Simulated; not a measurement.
# CrSe2 (P-3m1): notebook

Aim: see how the results for CrSe2 move with the level of theory and the settings. Levels: LDA, PBE. Tasks: relaxation of cell and atoms, single point.

All numbers are computed with an electronic-structure code; they aren't measurements. Logs are shortened: lines on timing, memory, paths and dates and some standing lists are left out, and cuts for length are marked.

**1. The crystal as given**

The structure is trigonal, space group P-3m1 (No. 164). The conventional cell has a = 3.528 Å, b = 3.528 Å, c = 5.773 Å, α = 90.00°, β = 90.00°, γ = 120.00°. Se (site symmetry 3m) has 3 Cr at 2.49 Å as nearest neighbours. Cr (site symmetry -3m) has 6 Se at 2.49 Å as nearest neighbours.

The cell comes from a database or a generator and needn't be the stable form of this composition.

**2. Relaxation of cell and atoms, LDA, collinear spin, ferromagnetic start**

Contents of input.yaml:

```yaml
crystal:
  lattice:
    - [3.5280658036, 0.0, 0.0]
    - [-1.7640329018, 3.0553946121, 0.0]
    - [0.0, 0.0, 5.7730268628]
  atoms:
    - { symbol: Se, position: [0.3333333333, 0.6666666667, 0.24714899] }
    - { symbol: Se, position: [0.6666666667, 0.3333333333, 0.75285101] }
    - { symbol: Cr, position: [0.0, 0.0, 0.0], spin: 3.0 }
hamiltonian:
  xc: lda
  pseudopotentials: { kind: paw }
magnetization:
  spin_polarized: true
kpoints:
  mp_grid: { grid: [9, 9, 5] }
scf:
  occupations: { method: fermi_dirac, width: 0.05 }
output:
  forces: true
  stress: true
relax:
  f_tol: 0.01
  max_steps: 40
  cell: { stress_tol: 0.05 }
```

Potentials or basis: built-in PAW.

Run with:

```
$ dft run input.yaml --threads 2 --pin off --max-ram 5632MiB --backend cpu --events-out ev --progress --plain --runs-dir out
```

Output:

```text
Warning: RAYON_NUM_THREADS=2 ignored (pool sized by the plan → 2); use --threads N
Engine: dft, x86_64-unknown-linux-gnu
Pseudopotentials: kind: paw
Pseudopotential: Se, paw, valence charge 16, recommended cutoff 420 eV (normal), Se.paw
Pseudopotential: Cr, paw, valence charge 14, recommended cutoff 420 eV (normal), Cr.paw
Functional definition: SPW92
  exchange = slater_x
  correlation = pw_c
Crystal: 3 atoms, lattice volume = 62.231 Å³
Basis set: ecut = 420 eV, 1213 PW (Γ)
Bands: 30, of which v1, the nominal top of the filled ones, is band 23 counted from 1 (22 counted from 0)
Symmetry: 12 space group operations
Space group: P-3m1 (ITA 164), of the structure as read, at distance tolerance 4.0e-5 Å
Magnetic group: BNS 164.85 (UNI 1315), of the structure as read, at distance tolerance 4.0e-5 Å
k-points: 50 of 405
Non-local potential: Se, projectors of the file, l = 0: 2, l = 1: 2, l = 2: 3, l = 3: 1
Non-local potential: Cr, projectors of the file, l = 0: 3, l = 1: 2, l = 2: 3, l = 3: 1
PAW form: soft (Blöchl's): semilocal exchange-correlation on the pseudo side does not see the compensation charge
PAW frozen core: Se, regenerated for the run's functional, and the local potential with it (the file was generated under x = pbe(κ = 0.804, μ = 0.2195149727645171), c = pbe(β = 0.06672455060314922))
PAW frozen core: Cr, regenerated for the run's functional, and the local potential with it (the file was generated under x = pbe(κ = 0.804, μ = 0.2195149727645171), c = pbe(β = 0.06672455060314922))
PAW one-centre angular grid: Se, 590 points (default); XC on 64 Gauss nodes
PAW one-centre angular grid: Cr, 590 points (default); XC on 64 Gauss nodes
Initial density: superposition of atomic densities (chi_scale 0.1, normalization cell, long waves kept (reshape's long-wave potential 0.06 eV rms))
Starting moments: Σ|m| = 3 μB on 1 of 3 sites
Initial wavefunctions: pseudopotential atomic-orbital guess
Functional: x = slater, c = lda
SCF iter   1: F=—  HF=-14091.540558 eV  |F-HF|=—  |Δ(HF+E_count)|=         —  Δρ=2.72e-2 (↑2.72e-2 ↓2.58e-2)  dr2=2.15e0  dr2_m=1.05e-1  M=2.305 μB ∫|m|=2.887 μB  β_m=0.30  ethr=3.10e-3  ⟨swp⟩=5.5  Hψ=11026  notcnv=0
Mixer restart at iter 1: flushing history
preconditioner: auto → Kerker (q_TF=auto, 2.594 Å⁻¹)  [metal: Δε(μ)=0.014 eV  Ē_g=9.244 eV  σ=0.050 eV  W_gap=0.07  n_scr=22 (ndim 8)  ℏωp=20.0 eV  f_vac=0.020  D(μ)=1.88/eV (n_scr^D=22)]
spin=Collinear: Kerker preconditioning applied to the charge; magnetization (m = ρ↑ − ρ↓) channel mixes plain (no charge-response kernel on spin).
SCF iter   2: F=—  HF=-14091.129200 eV  |F-HF|=—  |Δ(HF+E_count)|=   4.11e-1  Δρ=1.93e-2 (↑1.84e-2 ↓1.93e-2)  dr2=1.43e0  dr2_m=5.44e-2  M=2.292 μB ∫|m|=2.916 μB  β_m=0.65  ethr=3.10e-3  ⟨swp⟩=2.0  Hψ=4276  notcnv=0  defer=191
SCF iter   3: F=—  HF=-14090.649876 eV  |F-HF|=—  |Δ(HF+E_count)|=   4.79e-1  Δρ=8.95e-3 (↑8.95e-3 ↓6.08e-3)  dr2=2.13e-1  dr2_m=3.99e-3  M=2.166 μB ∫|m|=2.956 μB  β_m=0.60  ethr=3.10e-3  ⟨swp⟩=2.0  Hψ=4096  notcnv=0  defer=191
SCF iter   4: F=—  HF=-14090.615327 eV  |F-HF|=—  |Δ(HF+E_count)|=         —  Δρ=2.62e-3 (↑2.62e-3 ↓2.25e-3)  dr2=3.61e-2  dr2_m=7.69e-4  M=2.159 μB ∫|m|=2.987 μB  β_m=0.60  ethr=4.63e-4  ⟨swp⟩=2.0  Hψ=4742  notcnv=0  defer=190
Mixer restart at iter 4: flushing history
SCF iter   5: F=—  HF=-14090.610566 eV  |F-HF|=—  |Δ(HF+E_count)|=   4.76e-3  Δρ=1.89e-3 (↑1.89e-3 ↓1.54e-3)  dr2=1.92e-2  dr2_m=2.39e-4  M=2.152 μB ∫|m|=2.973 μB  β_m=0.79  ethr=7.85e-5  ⟨swp⟩=1.1  Hψ=3168  notcnv=0  defer=187
SCF iter   6: F=—  HF=-14090.609033 eV  |F-HF|=—  |Δ(HF+E_count)|=   1.53e-3  Δρ=2.10e-3 (↑2.10e-3 ↓6.33e-4)  dr2=5.43e-3  dr2_m=5.58e-4  M=2.157 μB ∫|m|=2.983 μB  β_m=0.67  ethr=4.16e-5  ⟨swp⟩=2.0  Hψ=4701  notcnv=0  defer=187
SCF iter   7: F=—  HF=-14090.607748 eV  |F-HF|=—  |Δ(HF+E_count)|=   1.28e-3  Δρ=3.71e-4 (↑3.52e-4 ↓3.71e-4)  dr2=4.87e-4  dr2_m=2.91e-5  M=2.151 μB ∫|m|=2.972 μB  β_m=0.84  ethr=1.18e-5  ⟨swp⟩=2.0  Hψ=4201  notcnv=0  defer=187
SCF iter   8: F=—  HF=-14090.607669 eV  |F-HF|=—  |Δ(HF+E_count)|=   7.92e-5  Δρ=5.23e-4 (↑5.23e-4 ↓1.26e-4)  dr2=3.55e-4  dr2_m=2.59e-5  M=2.153 μB ∫|m|=2.979 μB  β_m=0.92  ethr=1.06e-6  ⟨swp⟩=2.0  Hψ=3717  notcnv=0  defer=186
SCF iter   9: F=—  HF=-14090.607690 eV  |F-HF|=—  |Δ(HF+E_count)|=   2.09e-5  Δρ=1.42e-4 (↑1.42e-4 ↓8.19e-5)  dr2=6.81e-5  dr2_m=7.54e-7  M=2.152 μB ∫|m|=2.977 μB  β_m=0.96  ethr=7.72e-7  ⟨swp⟩=1.7  Hψ=3263  notcnv=0  defer=186
SCF iter  10: F=—  HF=-14090.607680 eV  |F-HF|=—  |Δ(HF+E_count)|=   9.59e-6  Δρ=8.30e-5 (↑8.30e-5 ↓4.14e-5)  dr2=9.07e-6  dr2_m=3.56e-7  M=2.151 μB ∫|m|=2.976 μB  β_m=0.87  ethr=1.48e-7  ⟨swp⟩=2.0  Hψ=5194  notcnv=0  defer=186
SCF iter  11: F=—  HF=-14090.607680 eV  |F-HF|=—  |Δ(HF+E_count)|=   3.90e-7  Δρ=6.57e-5 (↑6.57e-5 ↓2.24e-5)  dr2=5.76e-6  dr2_m=3.13e-7  M=2.151 μB ∫|m|=2.976 μB  β_m=0.94  ethr=1.97e-8  ⟨swp⟩=2.2  Hψ=4938  notcnv=0  defer=186
SCF iter  12: F=—  HF=-14090.607681 eV  |F-HF|=—  |Δ(HF+E_count)|=   4.99e-7  Δρ=1.36e-5 (↑1.36e-5 ↓7.18e-6)  dr2=4.21e-7  dr2_m=8.43e-9  M=2.152 μB ∫|m|=2.976 μB  β_m=0.97  ethr=1.25e-8  ⟨swp⟩=1.8  Hψ=3328  notcnv=0  defer=186
SCF iter  13: F=—  HF=-14090.607681 eV  |F-HF|=—  |Δ(HF+E_count)|=   3.77e-9  Δρ=4.39e-6 (↑4.39e-6 ↓1.14e-6)  dr2=1.33e-8  dr2_m=3.21e-9  M=2.152 μB ∫|m|=2.976 μB  β_m=0.98  ethr=9.16e-10  ⟨swp⟩=1.9  Hψ=3300  notcnv=0  defer=186
SCF iter  14: F=-14090.607681 eV  HF=-14090.607681 eV  |F-HF|=3.34e-8  |Δ(HF+E_count)|=   2.49e-9  Δρ=3.79e-6 (↑3.79e-6 ↓2.20e-6)  dr2=3.61e-8  dr2_m=4.79e-10  M=2.152 μB ∫|m|=2.976 μB  ethr=2.90e-11  ⟨swp⟩=2.0  Hψ=8421  notcnv=0
SCF 1 converged in 14 iterations: F = -14090.607681 eV  dr2 = 3.61e-8
relax step   1: F+E_penalty+E_count = -14090.60768094 eV  Δ(F+E_penalty+E_count) = +0.000e0 eV  max|allowed force component| = 3.463e-1 eV/Å  Δτ_max = 0.0000 Å  P = -6.782 GPa  Ω = 62.231 Å³  (14 SCF iters, dr2 threshold 1.00e-7 eV, accepted)
[... 69 lines left out ...]
SCF iter   3: F=—  HF=-14090.754842 eV  |F-HF|=—  |Δ(HF+E_count)|=   8.99e-7  Δρ=2.28e-5 (↑1.61e-5 ↓2.28e-5)  dr2=1.22e-7  dr2_m=1.43e-7  M=2.102 μB ∫|m|=2.695 μB  β_m=0.46  ethr=7.58e-9  ⟨swp⟩=2.0  Hψ=3635  notcnv=0
SCF iter   4: F=—  HF=-14090.754842 eV  |F-HF|=—  |Δ(HF+E_count)|=   4.05e-8  Δρ=1.33e-5 (↑1.33e-5 ↓7.17e-6)  dr2=3.13e-8  dr2_m=4.80e-8  M=2.103 μB ∫|m|=2.695 μB  β_m=0.44  ethr=2.65e-10  ⟨swp⟩=2.0  Hψ=5248  notcnv=0
SCF iter   5: F=—  HF=-14090.754842 eV  |F-HF|=—  |Δ(HF+E_count)|=   6.37e-9  Δρ=1.98e-6 (↑1.98e-6 ↓1.96e-6)  dr2=1.64e-9  dr2_m=1.19e-9  M=2.103 μB ∫|m|=2.695 μB  β_m=0.62  ethr=6.79e-11  ⟨swp⟩=2.0  Hψ=4193  notcnv=0
SCF iter   6: F=-14090.754842 eV  HF=-14090.754842 eV  |F-HF|=5.85e-9  |Δ(HF+E_count)|=  9.24e-10  Δρ=1.42e-6 (↑1.42e-6 ↓1.24e-6)  dr2=6.24e-9  dr2_m=1.47e-11  M=2.103 μB ∫|m|=2.695 μB  ethr=3.58e-12  ⟨swp⟩=2.0  Hψ=8405  notcnv=0
SCF 6 converged in 6 iterations: F = -14090.754842 eV  dr2 = 6.24e-9
relax step   6: F+E_penalty+E_count = -14090.75484214 eV  Δ(F+E_penalty+E_count) = -5.607e-6 eV  max|allowed force component| = 1.508e-3 eV/Å  Δτ_max = 0.0007 Å  P = -0.000 GPa  Ω = 54.920 Å³  energy of the carried Pulay correction = +2.625e-3 eV  (6 SCF iters, dr2 threshold 7.35e-9 eV, accepted)
Initial wavefunctions: pseudopotential atomic-orbital guess (no wavefunctions were taken with the density)
iter 1 solved again at ethr=5.32e-8 eV; its pass at ethr=3.10e-3 eV (dr2=2.45e-5 eV) is discarded
SCF iter   1: F=—  HF=-14090.753029 eV  |F-HF|=—  |Δ(HF+E_count)|=         —  Δρ=7.59e-5 (↑7.59e-5 ↓6.96e-5)  dr2=7.16e-6  dr2_m=2.46e-7  M=2.103 μB ∫|m|=2.694 μB  β_m=0.65  ethr=5.32e-8  ⟨swp⟩=3.1  Hψ=19256  notcnv=0
preconditioner: auto → none  [metal: Δε(μ)=0.026 eV  Ē_g=9.516 eV  σ=0.050 eV  W_gap=0.13  n_scr=2 (ndim 8)  ℏωp=21.3 eV  f_vac=0.014  D(μ)=1.69/eV (n_scr^D=10)]
SCF iter   2: F=—  HF=-14090.753023 eV  |F-HF|=—  |Δ(HF+E_count)|=   6.09e-6  Δρ=6.05e-5 (↑6.05e-5 ↓2.55e-5)  dr2=4.80e-6  dr2_m=3.41e-7  M=2.102 μB ∫|m|=2.694 μB  β_m=0.47  ethr=1.56e-8  ⟨swp⟩=2.0  Hψ=5221  notcnv=0
SCF iter   3: F=—  HF=-14090.753026 eV  |F-HF|=—  |Δ(HF+E_count)|=   2.38e-6  Δρ=2.84e-5 (↑2.84e-5 ↓1.64e-5)  dr2=6.81e-7  dr2_m=5.69e-8  M=2.102 μB ∫|m|=2.694 μB  β_m=0.45  ethr=1.04e-8  ⟨swp⟩=2.0  Hψ=5270  notcnv=0
SCF iter   4: F=—  HF=-14090.753026 eV  |F-HF|=—  |Δ(HF+E_count)|=   2.52e-7  Δρ=9.93e-6 (↑9.93e-6 ↓8.58e-6)  dr2=4.45e-8  dr2_m=1.26e-8  M=2.102 μB ∫|m|=2.694 μB  β_m=0.61  ethr=1.48e-9  ⟨swp⟩=1.9  Hψ=3202  notcnv=0
SCF iter   5: F=—  HF=-14090.753026 eV  |F-HF|=—  |Δ(HF+E_count)|=   5.89e-7  Δρ=5.04e-6 (↑3.21e-6 ↓5.04e-6)  dr2=2.95e-8  dr2_m=1.95e-9  M=2.102 μB ∫|m|=2.694 μB  β_m=0.71  ethr=9.67e-11  ⟨swp⟩=2.0  Hψ=5230  notcnv=0
SCF iter   6: F=—  HF=-14090.753027 eV  |F-HF|=—  |Δ(HF+E_count)|=   2.70e-7  Δρ=2.95e-6 (↑1.74e-6 ↓2.95e-6)  dr2=1.80e-8  dr2_m=1.40e-9  M=2.102 μB ∫|m|=2.695 μB  β_m=0.72  ethr=6.41e-11  ⟨swp⟩=2.0  Hψ=5334  notcnv=0
SCF iter   7: F=—  HF=-14090.753027 eV  |F-HF|=—  |Δ(HF+E_count)|=   6.78e-8  Δρ=1.11e-6 (↑9.92e-7 ↓1.11e-6)  dr2=2.93e-9  dr2_m=4.56e-12  M=2.102 μB ∫|m|=2.695 μB  β_m=0.59  ethr=3.91e-11  ⟨swp⟩=2.0  Hψ=4022  notcnv=0
SCF iter   8: F=—  HF=-14090.753027 eV  |F-HF|=—  |Δ(HF+E_count)|=   6.59e-9  Δρ=1.55e-7 (↑7.22e-8 ↓1.55e-7)  dr2=1.50e-11  dr2_m=3.46e-12  M=2.102 μB ∫|m|=2.695 μB  β_m=0.74  ethr=6.36e-12  ⟨swp⟩=2.0  Hψ=5330  notcnv=0
SCF iter   9: F=-14090.753027 eV  HF=-14090.753027 eV  |F-HF|=2.55e-11  |Δ(HF+E_count)|=  9.82e-11  Δρ=9.30e-8 (↑9.30e-8 ↓8.10e-8)  dr2=2.48e-11  dr2_m=1.26e-13  M=2.102 μB ∫|m|=2.695 μB  ethr=1.00e-12  ⟨swp⟩=4.0  Hψ=12419  notcnv=0
SCF 7 converged in 9 iterations: F = -14090.753027 eV  dr2 = 2.48e-11
relax step   7: F+E_penalty+E_count = -14090.75302669 eV  Δ(F+E_penalty+E_count) = +1.815e-3 eV  max|allowed force component| = 1.465e-3 eV/Å  Δτ_max = 0.0000 Å  P = -0.028 GPa  Ω = 54.920 Å³  stress off target by 3.59e-2 GPa  SCF on the basis re-selected at this cell (its energy is not comparable with the rows above)  (9 SCF iters)
basis re-selected at this cell: Δ(F+E_penalty+E_count) = +1.815e-3 eV, ΔP = -0.027 GPa vs the last step (what re-selecting the basis moved, of the pressure what is left beyond the Pulay correction that the steps carried, after the strain that the cell walked since its last selection, with what the two solves' SCF thresholds leave and, on support functions, any second-order correction that the steps lacked; it is no measure of the basis error at this ecutwfc). This SCF's stress stands 3.59e-2 GPa from its target on what of the cell is left free (relax.cell.stress_tol is 5.00e-2 GPa) and its largest allowed force component is 1.46e-3 eV/Å (relax.f_tol is 1.00e-2 eV/Å): within both
SCF converged after 9 iterations
Magnetization: 2.1025 μB (24.0512 up, 21.9488 down)
Absolute magnetization: 2.6790 μB (∫|ρ↑−ρ↓|, with the PAW one-centre terms)
Spin contamination: 0.1468 ħ² per cell (⟨S²⟩ above its minimum at these occupations)
Per-site moments (μB) at R_I (Å): [(-0.10570470619203685, 1.0014128268567966), (-0.10570470619203674, 1.0014128268567966), (2.1423723208293857, 1.0014128268567966)]
Free energy (F): -14090.753027 eV
Harris-Foulkes:  -14090.753027 eV  (|F-HF|=2.55e-11)
Internal energy: -14090.738794 eV  (E = F + TS)
E sigma→0 (E₀):  -14090.745910 eV
Entropy (-TS):   -0.014233 eV (-4.744 meV/atom)
Fermi energy:    11.643539 eV
--- Per-component energies (eV) ---
  E_band       = -910.245580
  E_kinetic    = 583.380918
  E_local      = -6113.004845  (includes V_loc(G=0)·N_el)
  E_nonlocal   = -1091.587846
  E_hartree    = 2951.404026
  E_xc         = -346.611555
  E_vxc        = -375.838869  (∫ρ·V_xc dr)
  E_paw        = -4796.947525  (= ΣΔE_a)
  E_vpaw       = 183.997574  (= ΣTr[D̂ρ^β])
  E_aug_tail   = -0.000750  (compensation charges beyond the density's cutoff)
  E_ewald      = -5282.171067
  E_core_change = 4.799849  (= ΣΔE_core)
  E_smearing   = -0.014233  (= −TS)
  E_closure    = -0.000000  (closes the sum)
  Σ components = -14090.753027   (vs F -14090.753027, Δ=0.00e0)
--- Forces (eV/Å), atoms counted from 1 ---
  atom   1  Se    -0.00000000    -0.00000000    -0.00146481
  atom   2  Se     0.00000000     0.00000000     0.00146481
  atom   3  Cr     0.00000000    -0.00000000     0.00000000
  max |Σ_I F_I| component: 1.16e-18 eV/Å
--- Stress (GPa, compression-positive) ---
       -0.023709      -0.000000      -0.000000
       -0.000000      -0.023709      -0.000000
       -0.000000      -0.000000      -0.035868
  P = ⅓ Tr σ = -0.0278 GPa (-0.278 kbar)
--- Relaxed structure (6 steps of the walk, 6 accepted, 1 SCFs on fresh bases) ---
  F+E_penalty+E_count = -14090.75302669 eV   max|allowed force component| = 1.465e-3 eV/Å   (the final SCF, on the basis selected at the relaxed cell)
  cell:  # Å, volume = 54.9205 Å³
    - [3.396757728296159, 4.4580813506229e-33, -3.850947080855934e-17]
    - [-1.6983788641480795, 2.9416784832055938, 1.9254735404279673e-17]
    - [-6.301362327898172e-17, 3.9396732345681777e-33, 5.496352770771347]
  atoms:
    - { symbol: Se, position: [0.3333333333333333, 0.6666666666666666, 0.2603430631327367] }
    - { symbol: Se, position: [0.6666666666666666, 0.3333333333333333, 0.7396569368672633] }
    - { symbol: Cr, position: [1.7216203085565845e-34, -3.206404535066255e-35, 5.0081280790929884e-20] }
```

It took 35 s on 2 threads of Intel Xeon Platinum 8488C (Sapphire Rapids), shared host; peak memory 0.57 GiB.

What came out:

| Property | Result |
| --- | --- |
| Free energy | -14090.7530 eV |
| Relaxed volume | 18.31 Å³/atom |
| Relaxed cell | a = 3.397 Å, b = 3.397 Å, c = 5.496 Å, α = 90.00°, β = 90.00°, γ = 120.00° |
| Space group after relaxing (to 0.05 Å) | P-3m1 (No. 164) |
| Energy gained by relaxing | 48.4 meV/atom |
| Ionic steps | 7 |
| Pressure after relaxing | 0.0 GPa |
| Net moment | 2.10 μB per cell |
| Absolute moment | 2.68 μB per cell |
| Site moments | Se -0.11; Cr +2.14 μB |

Step by step:
| step | energy change (eV) | largest force (eV/Å) | volume (Å³) |
| --- | --- | --- | --- |
| 1 | 0.0000 | 0.3463 | 62.23 |
| 2 | -0.1331 | 0.3347 | 53.76 |
| 3 | -0.1443 | 0.0913 | 55.44 |
| 4 | -0.1468 | 0.0059 | 55.06 |
| 5 | -0.1472 | 0.0089 | 54.90 |
| 6 | -0.1472 | 0.0015 | 54.92 |
| 7 | -0.1453 | 0.0015 | 54.92 |

Final structure:
```
CELL_PARAMETERS angstrom
3.39676 0.00000 0.00000
-1.69838 2.94168 0.00000
0.00000 0.00000 5.49635
ATOMIC_POSITIONS crystal
Se 0.33333 0.66667 0.26034
Se 0.66667 0.33333 0.73966
Cr 0.00000 0.00000 0.00000
```

Caveat: the plane-wave basis is chosen anew once the cell has moved, so the energies of steps on either side of that aren't comparable; a cell with one magnetic atom can't hold antiferromagnetic order, which such compounds often take; the PAW data sets come from PBE, with cores solved anew for the run's functional, which leaves a small shift of forces and pressure.

(Continued in part 2 of 2.)
